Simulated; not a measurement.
Axial (c/a) deformation path in Be₃N₂

Computed with an electronic-structure code, DFT PBE+D3(BJ), scalar-relativistic, plane waves, PAW. The runs took a 420 eV cutoff, a Γ-centred 12×12×6 mesh and Gaussian smearing (0.05 eV). No spin polarisation. Energies are free energies at this smearing, counted from the undisturbed cell; pressure is positive in compression.

Zero of the scan (as given, not relaxed at this level; it stands at -7.5 GPa, and it needn't be the usual structure):

```yaml
crystal:
  lattice:
    - [2.81778, 0.00000, 0.00000]
    - [-1.40889, 2.44027, 0.00000]
    - [0.00000, 0.00000, 4.66702]
  atoms:
    - { symbol: Be, position: [0.00000, 0.00000, 0.00000] }
    - { symbol: Be, position: [0.66667, 0.33333, 0.64963] }
    - { symbol: Be, position: [0.33333, 0.66667, 0.35037] }
    - { symbol: N, position: [0.33333, 0.66667, 0.74706] }
    - { symbol: N, position: [0.66667, 0.33333, 0.25294] }
```

At fixed volume and fractional coordinates, lengths along (0.000, 0.000, 1.000) are scaled against those across it; ρ is that ratio over its starting value.

```
    ρ  ΔE (meV/atom)
0.800          256.7
0.850          138.2
0.920           37.0
0.960            8.9
1.000            0.0
1.050           13.3
1.100           51.2
1.200          191.6
1.300          405.7
```

Run times: 9 of the runs behind this (PBE+D3(BJ) single point; inputs of 5 atoms) took 1.6 to 2.6 s of wall time each (median 1.9 s), on one thread (processor not recorded). Launch command: `dft run input.yaml --threads 1 --pin off --max-ram 1228MiB --backend cpu --events-out ev --progress --plain --runs-dir out`. The program was a development build.
